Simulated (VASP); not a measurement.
# Sb: single point with LDA

Sb:

```
Sb
1.0
     4.64900    0.00000    0.00000
    -2.32450    4.02620    0.00000
     0.00000    0.00000    7.59700
Sb
2
Direct
  0.33333 0.66667 0.23870
  0.66667 0.33333 0.76130
```

This isn't the form of Sb at room conditions, which is rhombohedral.

- Program: VASP 6.6.1
- Task: single point
- Functional: LDA
- Potentials or basis: VASP PAW LDA potentials, release 64 (Sb)
- Cutoff: 520 eV
- k mesh: 4 × 4 × 3
- Occupations: methfessel-paxton, width 0.15 eV
- Spin: no spin polarisation
- Dipole correction: no
- Further INCAR settings: ALGO = Normal; EDIFF = 1e-07; NBANDS = 12

```yaml
Pressure: -6.5 GPa
Largest_force: 0.349 eV/Å
Band_gap_on_the_k_mesh: none (metal or under the smearing width)
```

Forces on the atoms (eV/Å):
```
Sb   0.000  0.000 -0.349
Sb   0.000  0.000  0.349
```

Stress tensor (GPa, compression positive):
```
-6.43  0.00  0.00
 0.00 -6.43  0.00
 0.00  0.00 -6.52
```

Levels at points of the mesh, in eV from the Fermi level:
| k point | band 1 | band 2 | band 3 | band 4 | band 5 | band 6 | band 7 | band 8 | band 9 | band 10 |
| --- | --- | --- | --- | --- | --- | --- | --- | --- | --- | --- |
| (0.00, 0.00, 0.00) | -8.75 | -8.24 | -1.60 | 0.81 | 0.81 | 1.11 | 1.15 | 1.15 | 4.24 | 5.08 |
| (0.50, 0.00, 0.00) | -8.26 | -8.09 | -1.39 | -0.93 | -0.47 | 0.16 | 0.32 | 0.83 | 4.94 | 5.48 |

It took 13 s on 1 thread of Intel(R) Xeon(R) Platinum 8488C (Sapphire Rapids) (shared host), peak memory 0.2 GiB.

Caveat: the k mesh is coarse (spacing up to 0.39 Å⁻¹), so the values aren't converged. The run has no spin-orbit coupling, so splittings on Sb are missing.
